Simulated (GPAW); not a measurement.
# AgCl (Chlorargyrite) (Fm-3m) in GPAW: a series of runs

The runs below take AgCl (Chlorargyrite) through relaxation of cell and atoms, with PBEsol.

All numbers are computed with GPAW 26.7.0; they aren't measurements. Logs are shortened: lines on timing, memory, paths and dates and some standing lists are left out, and cuts for length are marked. The log counts tension as positive stress, the text compression.

**1. Starting point**

The structure is cubic, space group Fm-3m (No. 225). Conventional cell: a = 5.470 Å, b = 5.470 Å, c = 5.470 Å, α = 90.00°, β = 90.00°, γ = 90.00°. Ag (site symmetry m-3m) is surrounded by 6 Cl at 2.73 Å. Around Cl (site symmetry m-3m) lie 6 Ag at 2.73 Å.

**2. Relaxation of cell and atoms, PBEsol**

run.py reads:

```python
from ase import Atoms
from ase.filters import FrechetCellFilter
from ase.io import write
from ase.optimize import BFGS
from gpaw import GPAW, PW, setup_paths

setup_paths.insert(0, '.')

atoms = Atoms(['Ag', 'Cl'],
              cell=[[0.0, 2.735, 2.735],
                    [2.735, 0.0, 2.735],
                    [2.735, 2.735, 0.0]],
              scaled_positions=[[0.0, 0.0, 0.0],
                                [0.5, 0.5, 0.5]],
              pbc=True)

calc = GPAW(mode=PW(600),
            xc='PBEsol',
            kpts={'size': (8, 8, 8), 'gamma': True},
            occupations={'name': 'fermi-dirac', 'width': 0.05},
            nbands=23,
            convergence={'density': 1e-05, 'forces': 0.0001},
            maxiter=150,
            txt='gpaw.txt')
atoms.calc = calc
opt = BFGS(FrechetCellFilter(atoms), trajectory='relax.traj', logfile='-')
done = opt.run(fmax=0.02, steps=60)
calc.write('gs.gpw')
write('result.traj', atoms)
print('Converged:', done)
print('Cell:', atoms.cell.cellpar().round(4))
print('Volume:', round(atoms.get_volume(), 4))
print(atoms.get_scaled_positions().round(5))
```

Potentials or basis: PAW data sets generated in the run's folder for this functional, pw.

On the command line:

```console
> gpaw-setup -f PBEsol Ag Cl
> OMP_NUM_THREADS=1 python run.py
```

gpaw.txt:

```text
__  _  _
 | _ |_)|_||  |
 |__||  | ||/\| - 26.7.0

Input parameters:
  mode=PW(ecut=600.0),
  convergence={'density': 1e-05, 'forces': 0.0001},
  kpts=MonkhorstPack(size=(8, 8, 8), gamma=True),
  maxiter=150,
  nbands=23,
  occupations=Occupations(name='fermi-dirac', width=0.05),
  xc=XC(name='PBEsol')

Diagonalizing LCAO Hamiltonian
Converting LCAO to pw mode

                Cl

       Ag

Atoms  # Å, Bohr magnetons
|   | symbol |        x |        y |        z |    initial magnetic moments |
|---|--------|----------|----------|----------|-----------------------------|
| 0 |     Ag | 0.000000 | 0.000000 | 0.000000 | ( 0.0000,  0.0000,  0.0000) |
| 1 |     Cl | 2.735000 | 2.735000 | 2.735000 | ( 0.0000,  0.0000,  0.0000) |

Unit cell  # Å
| periodic |        x |        y |        z |  lengths |    angles |
|----------|----------|----------|----------|----------|-----------|
|      yes | 0.000000 | 2.735000 | 2.735000 | 3.867874 | 60.000000 |
|      yes | 2.735000 | 0.000000 | 2.735000 | 3.867874 | 60.000000 |
|      yes | 2.735000 | 2.735000 | 0.000000 | 3.867874 | 60.000000 |

Number of symmetries: 48
Symmetry operations  # r_c * U_cc + t_c -> r_c
|    | kind |            matrix            |
|----|------|------------------------------|
|  0 |  σ   |  1, 0, 0,  1, 0,-1,  1,-1, 0 |
|  1 |  C2  |  1, 0, 0,  1,-1, 0,  1, 0,-1 |
|  2 |  E   |  1, 0, 0,  0, 1, 0,  0, 0, 1 |
|  3 |  σ   |  1, 0, 0,  0, 0, 1,  0, 1, 0 |
|  4 |  C4  |  1, 0,-1,  1, 0, 0,  1,-1, 0 |
|  5 |  S6  |  1, 0,-1,  1,-1, 0,  1, 0, 0 |
|  6 |  σ   |  1, 0,-1,  0, 1,-1,  0, 0,-1 |
|  7 |  C3  |  1, 0,-1,  0, 0,-1,  0, 1,-1 |
|  8 |  S6  |  1,-1, 0,  1, 0, 0,  1, 0,-1 |
|  9 |  C4  |  1,-1, 0,  1, 0,-1,  1, 0, 0 |
| 10 |  C3  |  1,-1, 0,  0,-1, 1,  0,-1, 0 |
| 11 |  σ   |  1,-1, 0,  0,-1, 0,  0,-1, 1 |
| 12 |  σ   |  0, 1, 0,  1, 0, 0,  0, 0, 1 |
| 13 |  C4  |  0, 1, 0,  0, 1,-1, -1, 1, 0 |
| 14 |  C3  |  0, 1, 0,  0, 0, 1,  1, 0, 0 |
| 15 |  S6  |  0, 1, 0, -1, 1, 0,  0, 1,-1 |
| 16 |  C2  |  0, 1,-1,  1, 0,-1,  0, 0,-1 |
| 17 |  σ   |  0, 1,-1,  0, 1, 0, -1, 1, 0 |
| 18 |  S4  |  0, 1,-1,  0, 0,-1,  1, 0,-1 |
| 19 |  C4  |  0, 1,-1, -1, 1, 0,  0, 1, 0 |
| 20 |  C3  |  0, 0, 1,  1, 0, 0,  0, 1, 0 |
| 21 |  σ   |  0, 0, 1,  0, 1, 0,  1, 0, 0 |
| 22 |  S6  |  0, 0, 1,  0,-1, 1, -1, 0, 1 |
| 23 |  C4  |  0, 0, 1, -1, 0, 1,  0,-1, 1 |
| 24 |  S4  |  0, 0,-1,  1, 0,-1,  0, 1,-1 |
| 25 |  C3  |  0, 0,-1,  0, 1,-1,  1, 0,-1 |
| 26 |  C2  |  0, 0,-1,  0,-1, 0, -1, 0, 0 |
| 27 |  S6  |  0, 0,-1, -1, 0, 0,  0,-1, 0 |
| 28 |  S4  |  0,-1, 1,  1,-1, 0,  0,-1, 0 |
| 29 |  C4  |  0,-1, 1,  0, 0, 1, -1, 0, 1 |
| 30 |  C2  |  0,-1, 1,  0,-1, 0,  1,-1, 0 |
| 31 |  σ   |  0,-1, 1, -1, 0, 1,  0, 0, 1 |
| 32 |  C3  |  0,-1, 0,  1,-1, 0,  0,-1, 1 |
| 33 |  S6  |  0,-1, 0,  0, 0,-1, -1, 0, 0 |
[... 181 lines left out ...]
| band index |      eig [eV] | occ [0-2] |
|------------|---------------|-----------|
|          0 |       -48.891 |     2.000 |
|        ... |               |           |
|          4 |         1.818 |     2.000 |
|          5 |         1.818 |     2.000 |
|          6 |         1.818 |     2.000 |
|          7 |         1.861 |     2.000 |
|          8 |         1.861 |     2.000 |
|          9 |         1.950 |     2.000 |
[... 8 lines left out ...]
|         18 |        17.921 |     0.000 |
|         19 |        17.921 |     0.000 |
|        ... |               |           |
|         22 |        24.516 |     0.000 |

Gap: 0.704 eV
Transition (v -> c):
  (s=0, k=28, n=11, [0.50, 0.50, 0.50]) -> (s=0, k=0, n=12, [0.00, 0.00, 0.00])
Direct/indirect transitions are different
Direct gap: 3.173 eV
Transition at: (s=0, k=2, n=11, [0.12, 0.12, 0.12])

Stress tensor  # eV/Ang^3
|         x |         y |         z |
|-----------|-----------|-----------|
|  0.003632 | -0.000000 | -0.000000 |
| -0.000000 |  0.003632 | -0.000000 |
| -0.000000 | -0.000000 |  0.003632 |

Forces  # eV/Ang
|       x |       y |       z |
|---------|---------|---------|
| 0.00000 | 0.00000 | 0.00000 |  # Ag   0
| 0.00000 | 0.00000 | 0.00000 |  # Cl   1

Interpolating wave functions to new cell

                Cl

       Ag

Atoms  # Å, Bohr magnetons
|   | symbol |        x |        y |        z |    initial magnetic moments |
|---|--------|----------|----------|----------|-----------------------------|
| 0 |     Ag | 0.000000 | 0.000000 | 0.000000 | ( 0.0000,  0.0000,  0.0000) |
| 1 |     Cl | 2.733549 | 2.733549 | 2.733549 | ( 0.0000,  0.0000,  0.0000) |

Unit cell  # Å
| periodic |        x |         y |         z |  lengths |    angles |
|----------|----------|-----------|-----------|----------|-----------|
|      yes | 0.000000 |  2.733549 |  2.733549 | 3.865822 | 60.000000 |
|      yes | 2.733549 | -0.000000 |  2.733549 | 3.865822 | 60.000000 |
|      yes | 2.733549 |  2.733549 | -0.000000 | 3.865822 | 60.000000 |

Number of symmetries: 48
Symmetry operations  # r_c * U_cc + t_c -> r_c
|    | kind |            matrix            |
|----|------|------------------------------|
|  0 |  σ   |  1, 0, 0,  1, 0,-1,  1,-1, 0 |
|  1 |  C2  |  1, 0, 0,  1,-1, 0,  1, 0,-1 |
|  2 |  E   |  1, 0, 0,  0, 1, 0,  0, 0, 1 |
|  3 |  σ   |  1, 0, 0,  0, 0, 1,  0, 1, 0 |
|  4 |  C4  |  1, 0,-1,  1, 0, 0,  1,-1, 0 |
|  5 |  S6  |  1, 0,-1,  1,-1, 0,  1, 0, 0 |
|  6 |  σ   |  1, 0,-1,  0, 1,-1,  0, 0,-1 |
|  7 |  C3  |  1, 0,-1,  0, 0,-1,  0, 1,-1 |
|  8 |  S6  |  1,-1, 0,  1, 0, 0,  1, 0,-1 |
|  9 |  C4  |  1,-1, 0,  1, 0,-1,  1, 0, 0 |
| 10 |  C3  |  1,-1, 0,  0,-1, 1,  0,-1, 0 |
| 11 |  σ   |  1,-1, 0,  0,-1, 0,  0,-1, 1 |
| 12 |  σ   |  0, 1, 0,  1, 0, 0,  0, 0, 1 |
| 13 |  C4  |  0, 1, 0,  0, 1,-1, -1, 1, 0 |
| 14 |  C3  |  0, 1, 0,  0, 0, 1,  1, 0, 0 |
| 15 |  S6  |  0, 1, 0, -1, 1, 0,  0, 1,-1 |
| 16 |  C2  |  0, 1,-1,  1, 0,-1,  0, 0,-1 |
| 17 |  σ   |  0, 1,-1,  0, 1, 0, -1, 1, 0 |
| 18 |  S4  |  0, 1,-1,  0, 0,-1,  1, 0,-1 |
| 19 |  C4  |  0, 1,-1, -1, 1, 0,  0, 1, 0 |
| 20 |  C3  |  0, 0, 1,  1, 0, 0,  0, 1, 0 |
| 21 |  σ   |  0, 0, 1,  0, 1, 0,  1, 0, 0 |
| 22 |  S6  |  0, 0, 1,  0,-1, 1, -1, 0, 1 |
| 23 |  C4  |  0, 0, 1, -1, 0, 1,  0,-1, 1 |
| 24 |  S4  |  0, 0,-1,  1, 0,-1,  0, 1,-1 |
| 25 |  C3  |  0, 0,-1,  0, 1,-1,  1, 0,-1 |
| 26 |  C2  |  0, 0,-1,  0,-1, 0, -1, 0, 0 |
| 27 |  S6  |  0, 0,-1, -1, 0, 0,  0,-1, 0 |
| 28 |  S4  |  0,-1, 1,  1,-1, 0,  0,-1, 0 |
| 29 |  C4  |  0,-1, 1,  0, 0, 1, -1, 0, 1 |
| 30 |  C2  |  0,-1, 1,  0,-1, 0,  1,-1, 0 |
| 31 |  σ   |  0,-1, 1, -1, 0, 1,  0, 0, 1 |
| 32 |  C3  |  0,-1, 0,  1,-1, 0,  0,-1, 1 |
| 33 |  S6  |  0,-1, 0,  0, 0,-1, -1, 0, 0 |
[... 179 lines left out ...]
| band index |      eig [eV] | occ [0-2] |
|------------|---------------|-----------|
|          0 |       -48.875 |     2.000 |
|        ... |               |           |
|          4 |         1.832 |     2.000 |
|          5 |         1.832 |     2.000 |
|          6 |         1.832 |     2.000 |
|          7 |         1.876 |     2.000 |
|          8 |         1.876 |     2.000 |
|          9 |         1.965 |     2.000 |
[... 8 lines left out ...]
|         18 |        17.953 |     0.000 |
|         19 |        17.953 |     0.000 |
|        ... |               |           |
|         22 |        24.558 |     0.000 |

Gap: 0.704 eV
Transition (v -> c):
  (s=0, k=28, n=11, [0.50, 0.50, 0.50]) -> (s=0, k=0, n=12, [0.00, 0.00, 0.00])
Direct/indirect transitions are different
Direct gap: 3.178 eV
Transition at: (s=0, k=2, n=11, [0.12, 0.12, 0.12])

Stress tensor  # eV/Ang^3
|         x |         y |        z |
|-----------|-----------|----------|
|  0.003096 | -0.000000 | 0.000000 |
| -0.000000 |  0.003096 | 0.000000 |
|  0.000000 |  0.000000 | 0.003096 |

Forces  # eV/Ang
|        x |        y |       z |
|----------|----------|---------|
| -0.00000 | -0.00000 | 0.00000 |  # Ag   0
|  0.00000 |  0.00000 | 0.00000 |  # Cl   1

Interpolating wave functions to new cell

                Cl

       Ag

Atoms  # Å, Bohr magnetons
|   | symbol |         x |        y |        z |    initial magnetic moments |
|---|--------|-----------|----------|----------|-----------------------------|
| 0 |     Ag | -0.000000 | 0.000000 | 0.000000 | ( 0.0000,  0.0000,  0.0000) |
| 1 |     Cl |  2.725280 | 2.725280 | 2.725280 | ( 0.0000,  0.0000,  0.0000) |

Unit cell  # Å
| periodic |        x |        y |        z |  lengths |    angles |
|----------|----------|----------|----------|----------|-----------|
|      yes | 0.000000 | 2.725280 | 2.725280 | 3.854128 | 60.000000 |
|      yes | 2.725280 | 0.000000 | 2.725280 | 3.854128 | 60.000000 |
|      yes | 2.725280 | 2.725280 | 0.000000 | 3.854128 | 60.000000 |

Number of symmetries: 48
Symmetry operations  # r_c * U_cc + t_c -> r_c
|    | kind |            matrix            |
|----|------|------------------------------|
|  0 |  σ   |  1, 0, 0,  1, 0,-1,  1,-1, 0 |
|  1 |  C2  |  1, 0, 0,  1,-1, 0,  1, 0,-1 |
|  2 |  E   |  1, 0, 0,  0, 1, 0,  0, 0, 1 |
|  3 |  σ   |  1, 0, 0,  0, 0, 1,  0, 1, 0 |
|  4 |  C4  |  1, 0,-1,  1, 0, 0,  1,-1, 0 |
|  5 |  S6  |  1, 0,-1,  1,-1, 0,  1, 0, 0 |
|  6 |  σ   |  1, 0,-1,  0, 1,-1,  0, 0,-1 |
|  7 |  C3  |  1, 0,-1,  0, 0,-1,  0, 1,-1 |
|  8 |  S6  |  1,-1, 0,  1, 0, 0,  1, 0,-1 |
|  9 |  C4  |  1,-1, 0,  1, 0,-1,  1, 0, 0 |
| 10 |  C3  |  1,-1, 0,  0,-1, 1,  0,-1, 0 |
| 11 |  σ   |  1,-1, 0,  0,-1, 0,  0,-1, 1 |
| 12 |  σ   |  0, 1, 0,  1, 0, 0,  0, 0, 1 |
| 13 |  C4  |  0, 1, 0,  0, 1,-1, -1, 1, 0 |
| 14 |  C3  |  0, 1, 0,  0, 0, 1,  1, 0, 0 |
| 15 |  S6  |  0, 1, 0, -1, 1, 0,  0, 1,-1 |
| 16 |  C2  |  0, 1,-1,  1, 0,-1,  0, 0,-1 |
| 17 |  σ   |  0, 1,-1,  0, 1, 0, -1, 1, 0 |
| 18 |  S4  |  0, 1,-1,  0, 0,-1,  1, 0,-1 |
| 19 |  C4  |  0, 1,-1, -1, 1, 0,  0, 1, 0 |
| 20 |  C3  |  0, 0, 1,  1, 0, 0,  0, 1, 0 |
| 21 |  σ   |  0, 0, 1,  0, 1, 0,  1, 0, 0 |
| 22 |  S6  |  0, 0, 1,  0,-1, 1, -1, 0, 1 |
| 23 |  C4  |  0, 0, 1, -1, 0, 1,  0,-1, 1 |
| 24 |  S4  |  0, 0,-1,  1, 0,-1,  0, 1,-1 |
| 25 |  C3  |  0, 0,-1,  0, 1,-1,  1, 0,-1 |
| 26 |  C2  |  0, 0,-1,  0,-1, 0, -1, 0, 0 |
| 27 |  S6  |  0, 0,-1, -1, 0, 0,  0,-1, 0 |
| 28 |  S4  |  0,-1, 1,  1,-1, 0,  0,-1, 0 |
| 29 |  C4  |  0,-1, 1,  0, 0, 1, -1, 0, 1 |
| 30 |  C2  |  0,-1, 1,  0,-1, 0,  1,-1, 0 |
| 31 |  σ   |  0,-1, 1, -1, 0, 1,  0, 0, 1 |
| 32 |  C3  |  0,-1, 0,  1,-1, 0,  0,-1, 1 |
| 33 |  S6  |  0,-1, 0,  0, 0,-1, -1, 0, 0 |
[... 180 lines left out ...]
| band index |      eig [eV] | occ [0-2] |
|------------|---------------|-----------|
|          0 |       -48.784 |     2.000 |
|        ... |               |           |
|          4 |         1.914 |     2.000 |
|          5 |         1.914 |     2.000 |
|          6 |         1.914 |     2.000 |
|          7 |         1.959 |     2.000 |
|          8 |         1.959 |     2.000 |
|          9 |         2.050 |     2.000 |
[... 8 lines left out ...]
|         18 |        18.112 |     0.000 |
|         19 |        18.132 |     0.000 |
|        ... |               |           |
|         22 |        24.799 |     0.000 |

Gap: 0.703 eV
Transition (v -> c):
  (s=0, k=28, n=11, [0.50, 0.50, 0.50]) -> (s=0, k=0, n=12, [0.00, 0.00, 0.00])
Direct/indirect transitions are different
Direct gap: 3.211 eV
Transition at: (s=0, k=2, n=11, [0.12, 0.12, 0.12])

Stress tensor  # eV/Ang^3
|         x |         y |         z |
|-----------|-----------|-----------|
| -0.000055 | -0.000000 |  0.000000 |
| -0.000000 | -0.000055 |  0.000000 |
|  0.000000 |  0.000000 | -0.000055 |

Forces  # eV/Ang
|       x |        y |       z |
|---------|----------|---------|
| 0.00000 |  0.00000 | 0.00000 |  # Ag   0
| 0.00000 | -0.00000 | 0.00000 |  # Cl   1

# Writing to gs.gpw (mode='')
```

Run time: 65 s. Hardware: 1 thread of AMD EPYC 7R43 (Zen 3), shared host; peak memory 0.19 GiB.

Results:

| Property | Result |
| --- | --- |
| Free energy | -6.1564 eV |
| Relaxed volume | 20.24 Å³/atom |
| Relaxed cell | a = 3.854 Å, b = 3.854 Å, c = 3.854 Å, α = 60.00°, β = 60.00°, γ = 60.00° |
| Space group after relaxing (to 0.05 Å) | Fm-3m (No. 225) |
| Energy gained by relaxing | 0.3 meV/atom |
| Ionic steps | 3 |
| Pressure after relaxing | 0.0 GPa |
| Band gap on the k mesh | 0.70 eV, indirect (least direct gap 3.21 eV) |

The path:
```tsv
step	energy change (eV)	largest force (eV/Å)	pressure (GPa)	volume (Å³)
1	0.0000	0.0000	-0.58	40.92
2	-0.0002	0.0000	-0.50	40.85
3	-0.0005	0.0000	0.01	40.48
```

Final structure:
```cif
data_structure
_symmetry_space_group_name_H-M 'P 1'
_symmetry_Int_Tables_number 1
_cell_length_a 3.8541
_cell_length_b 3.8541
_cell_length_c 3.8541
_cell_angle_alpha 60.000
_cell_angle_beta 60.000
_cell_angle_gamma 60.000
_cell_volume 40.48
loop_
_atom_site_label
_atom_site_type_symbol
_atom_site_fract_x
_atom_site_fract_y
_atom_site_fract_z
_atom_site_occupancy
Ag1 Ag 0.00000 0.00000 0.00000 1
Cl1 Cl 0.50000 0.50000 0.50000 1
```

Caveat: the real-space grid changes only in steps as the cell moves.

**3. Relaxation of cell and atoms, PBEsol, target pressure 2 GPa, at which the enthalpy is minimised**

run.py: that of step 2 with these lines changed.

```diff
@@ -4,2 +4,3 @@
 from ase.optimize import BFGS
+from ase.units import GPa
 from gpaw import GPAW, PW, setup_paths
@@ -25,3 +26,3 @@
 atoms.calc = calc
-opt = BFGS(FrechetCellFilter(atoms), trajectory='relax.traj', logfile='-')
+opt = BFGS(FrechetCellFilter(atoms, scalar_pressure=2 * GPa), trajectory='relax.traj', logfile='-')
 done = opt.run(fmax=0.02, steps=60)
```

Potentials or basis: PAW data sets generated in the run's folder for this functional, pw.

On the command line:

```console
> gpaw-setup -f PBEsol Ag Cl
> OMP_NUM_THREADS=1 python run.py
```

gpaw.txt:

```text
__  _  _
 | _ |_)|_||  |
 |__||  | ||/\| - 26.7.0

Input parameters:
  mode=PW(ecut=600.0),
  convergence={'density': 1e-05, 'forces': 0.0001},
  kpts=MonkhorstPack(size=(8, 8, 8), gamma=True),
  maxiter=150,
  nbands=23,
  occupations=Occupations(name='fermi-dirac', width=0.05),
  xc=XC(name='PBEsol')

Diagonalizing LCAO Hamiltonian
Converting LCAO to pw mode

                Cl

       Ag

Atoms  # Å, Bohr magnetons
|   | symbol |        x |        y |        z |    initial magnetic moments |
|---|--------|----------|----------|----------|-----------------------------|
| 0 |     Ag | 0.000000 | 0.000000 | 0.000000 | ( 0.0000,  0.0000,  0.0000) |
| 1 |     Cl | 2.735000 | 2.735000 | 2.735000 | ( 0.0000,  0.0000,  0.0000) |

Unit cell  # Å
[... 833 lines left out ...]
       Ag

Atoms  # Å, Bohr magnetons
|   | symbol |         x |         y |         z |    initial magnetic moments |
|---|--------|-----------|-----------|-----------|-----------------------------|
| 0 |     Ag | -0.000000 | -0.000000 | -0.000000 | ( 0.0000,  0.0000,  0.0000) |
| 1 |     Cl |  2.696365 |  2.696365 |  2.696365 | ( 0.0000,  0.0000,  0.0000) |

Unit cell  # Å
| periodic |        x |         y |        z |  lengths |    angles |
|----------|----------|-----------|----------|----------|-----------|
|      yes | 0.000000 |  2.696365 | 2.696365 | 3.813235 | 60.000000 |
|      yes | 2.696365 | -0.000000 | 2.696365 | 3.813235 | 60.000000 |
|      yes | 2.696365 |  2.696365 | 0.000000 | 3.813235 | 60.000000 |

Number of symmetries: 48
Symmetry operations  # r_c * U_cc + t_c -> r_c
|    | kind |            matrix            |
|----|------|------------------------------|
|  0 |  σ   |  1, 0, 0,  1, 0,-1,  1,-1, 0 |
|  1 |  C2  |  1, 0, 0,  1,-1, 0,  1, 0,-1 |
|  2 |  E   |  1, 0, 0,  0, 1, 0,  0, 0, 1 |
|  3 |  σ   |  1, 0, 0,  0, 0, 1,  0, 1, 0 |
|  4 |  C4  |  1, 0,-1,  1, 0, 0,  1,-1, 0 |
|  5 |  S6  |  1, 0,-1,  1,-1, 0,  1, 0, 0 |
|  6 |  σ   |  1, 0,-1,  0, 1,-1,  0, 0,-1 |
|  7 |  C3  |  1, 0,-1,  0, 0,-1,  0, 1,-1 |
|  8 |  S6  |  1,-1, 0,  1, 0, 0,  1, 0,-1 |
[... 234 lines left out ...]
Stress tensor  # eV/Ang^3
|         x |         y |         z |
|-----------|-----------|-----------|
| -0.012425 |  0.000000 | -0.000000 |
|  0.000000 | -0.012425 |  0.000000 |
| -0.000000 |  0.000000 | -0.012425 |

Forces  # eV/Ang
|        x |       y |        z |
|----------|---------|----------|
| -0.00000 | 0.00000 |  0.00000 |  # Ag   0
|  0.00000 | 0.00000 | -0.00000 |  # Cl   1

# Writing to gs.gpw (mode='')
```

stdout:

```text
Step          Energy          fmax
BFGS:    0       -5.645088        0.329692
BFGS:    1       -5.649212        0.278305
BFGS:    2       -5.658358        0.020673
BFGS:    3       -5.658477        0.001145
Converged: True
Cell: [ 3.8132  3.8132  3.8132 60.     60.     60.    ]
Volume: 39.2072
[[0.  0.  0. ]
 [0.5 0.5 0.5]]
```

It took 82 s on 1 thread of AMD EPYC 7R43 (Zen 3), shared host; peak memory 0.2 GiB.

Results:

```yaml
Free_energy: -6.1479 eV
Relaxed_volume: 19.60 Å³/atom
Relaxed_cell: a = 3.813 Å, b = 3.813 Å, c = 3.813 Å, α = 60.00°, β = 60.00°, γ = 60.00°
Space_group_after_relaxing_to_0.05_Å: Fm-3m (No. 225)
Energy_change_on_relaxing_the_enthalpy_is_what_falls: +4.0 meV/atom
Ionic_steps: 4
Pressure_after_relaxing: 2.0 GPa
Band_gap_on_the_k_mesh: 0.70 eV, indirect (least direct gap 3.33 eV)
```

The path:
```
step  energy change (eV)  largest force (eV/Å)  pressure (GPa)  volume (Å³)
   1              0.0000                0.0000           -0.58        40.92
   2             -0.0005                0.0000           -0.19        40.63
   3              0.0094                0.0000            2.17        39.10
   4              0.0080                0.0000            1.99        39.21
```

Final structure:
```
Ag Cl
1.0
     0.00000    2.69636    2.69636
     2.69636    0.00000    2.69636
     2.69636    2.69636    0.00000
Ag Cl
1 1
Direct
  0.00000 0.00000 0.00000
  0.50000 0.50000 0.50000
```

Caveat: the real-space grid changes only in steps as the cell moves. A k mesh can miss the band edges.
